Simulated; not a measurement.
InAs (P6_3mc)

Computed with an electronic-structure code, DFT r2SCAN, scalar-relativistic, plane waves, PAW.

Settings: cutoff 500 eV, Γ-centred mesh 12×12×6 on the computed 4-atom cell, Gaussian smearing of 0.01 eV; no spin polarisation.

The structure is relaxed at this level of theory with its symmetry kept. This wurtzite form isn't the usual stable structure of the compound.

```cif
data_structure
_symmetry_space_group_name_H-M 'P6_3mc'
_symmetry_Int_Tables_number 186
_cell_length_a 4.3099
_cell_length_b 4.3099
_cell_length_c 7.0819
_cell_angle_alpha 90.000
_cell_angle_beta 90.000
_cell_angle_gamma 120.000
_cell_volume 113.92
loop_
_atom_site_label
_atom_site_type_symbol
_atom_site_symmetry_multiplicity
_atom_site_Wyckoff_symbol
_atom_site_fract_x
_atom_site_fract_y
_atom_site_fract_z
_atom_site_occupancy
In1 In 2 b 0.66667 0.33333 0.50053 1
As1 As 2 b 0.66667 0.33333 0.87497 1
```

**Question.** Formation energy from the elements' standard states (uncorrected)?

**Answer.** -0.381 eV/atom.

**Question.** Generalised Kohn–Sham band gap?

**Answer.** 0.14 eV, direct at Γ.

**Question.** Löwdin character of the top 1 eV of the valence band?

**Answer.** As 4p 80 %, In 5p 17 %.

**Question.** Löwdin character of the lowest 1 eV of the conduction band?

**Answer.** In 5s 37 %, As 4p 32 %, As 4s 20 %, In 5p 10 %.

**Question.** Electron masses at the edge by Cartesian direction of the standard setting (m_e; degenerate bands sorted by energy; no spin-orbit coupling)?

**Answer.** x: 0.017; y: 0.017; z: 0.020.

**Question.** Hole masses at the edge by Cartesian direction of the standard setting (m_e; degenerate bands sorted by energy; no spin-orbit coupling)?

**Answer.** x: 0.96, 0.021; y: 0.96, 0.021; z: 0.93, 0.93.

**Question.** Bulk modulus?

**Answer.** 57 GPa.

**Question.** Its pressure derivative?

**Answer.** 4.8.

**Question.** Bader charges (e)?

**Answer.** In (2 in the cell) 0.85, As (2 in the cell) -0.85.

Cost: 8 runs of about 17 core-minutes in all, on Intel Xeon Platinum 8375C (Ice Lake) (shared hosts).